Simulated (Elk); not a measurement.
PbSe (Clausthalite) under changes of volume

One of the cells (29.244 Å³/atom); the others are scaled copies at fixed shape and fractional positions:

```
CELL_PARAMETERS angstrom
0.00000 3.08092 3.08092
3.08092 0.00000 3.08092
3.08092 3.08092 0.00000
ATOMIC_POSITIONS crystal
Pb 0.00000 0.00000 0.00000
Se 0.50000 0.50000 0.50000
```

| Item | Value |
| --- | --- |
| Program | Elk 11.2.3 (patched build) |
| Functional | PBE |
| Potentials or basis | APW+lo converged |
| rgkmax | 10 |
| k mesh | 8 × 8 × 8 |
| Occupations | fermi-dirac, width 0.05 eV |
| Spin | no spin polarisation |

```tsv
volume (Å³/atom)	energy over the lowest point (meV/atom)	gap on the mesh (eV)
26.951	56.87	0.06
27.524	36.40	0.14
28.097	20.92	0.22
29.244	3.12	0.35
29.818	0.00	0.41
30.391	?	?
```

Task: What does the run at 30.391 Å³/atom give?

Result: Energy over the lowest point 0.21 meV/atom; gap on the mesh 0.47 eV.

Worked out: A Birch-Murnaghan fit of order 3 (a polynomial in V^(-2/3)) to the other rows has its minimum at 30.05 Å³/atom, just outside them, with B0 = V·E''(V) = 48 GPa and B' = 4.1. It gives 0.27 meV/atom at 30.391 Å³/atom, against the run's 0.21.

Energies are extrapolated to zero smearing.

Caveats: spin-orbit coupling is left out, which as a rule narrows the gap of such compounds by several tenths of an eV; some core charge leaks from the spheres.

A mesh can miss the band edges.

Run times: 6 timed runs behind this (PBE equation of state; inputs of 2 atoms) needed 22 to 25 s of wall time each (median 24 s), on 4 threads of Intel Xeon Platinum 8488C (Sapphire Rapids). Launch command: `OMP_NUM_THREADS=4 elk`. The hosts were shared with other jobs.
